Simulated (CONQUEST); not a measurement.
The system is TePb.

```xyz
4
Lattice="4.5693 0.0000 0.0000 0.0000 4.5693 0.0000 0.0000 0.0000 6.4620" Properties=species:S:1:pos:R:3 pbc="T T T"
Pb    0.0000    0.0000    0.0000
Pb    2.2847    2.2847    3.2310
Te    0.0000    0.0000    3.2310
Te    2.2847    2.2847    0.0000
```

```yaml
Program: CONQUEST 1.3
Task: single point
Functional: PBE
Potentials_or_basis: PseudoDojo NC PBE, DZ, grid cutoff 120 Ha
k_mesh: 6 × 6 × 4
Occupations: fermi-dirac, width 0.05 eV
Spin: no spin polarisation
```

On this cell: pressure 3.8 GPa; largest force zero by symmetry; band gap on the k mesh 0.84 eV.

The same run follows on a disturbed copy (atoms moved at random, drawn with an rms of 0.05 Å):

```
Pb Te
1.0
     4.56932    0.00000    0.00000
     0.00000    4.56932    0.00000
     0.00000    0.00000    6.46200
Pb Te
2 2
Direct
  0.49534 0.49206 0.50003
  0.99535 0.99206 0.00003
  0.49771 0.49911 0.00722
  0.99771 0.99911 0.50722
```

Question: What does the disturbed cell give?

Answer: The energy moves by +1.2 meV/atom; pressure 3.7 GPa; largest force 0.084 eV/Å; band gap on the k mesh 0.85 eV.

Forces in eV/Å, atoms in the order of the input:
```
Pb   0.011  0.042  0.064
Pb   0.011  0.042  0.064
Te  -0.019 -0.043 -0.069
Te  -0.019 -0.043 -0.069
```

The forces don't sum to zero, so they hold noise of the program's grid.

Caveats: the atomic basis is small; spin-orbit coupling is left out, which as a rule narrows the gap of such compounds by several tenths of an eV; the basis of atomic orbitals isn't converged, which shifts pressures, moduli and gaps; the box holds several primitive cells, so bands are folded and the points are those of the box's own zone (some runs); the run breaks the cell's symmetry a little (some runs).

A k mesh can miss the band edges.

Two timed runs behind this (PBE single point) took 26 s of wall time each, on one thread of Intel Xeon Platinum 8488C (Sapphire Rapids). Launch command: `Conquest`. The hosts were shared with other jobs, which can slow a run.
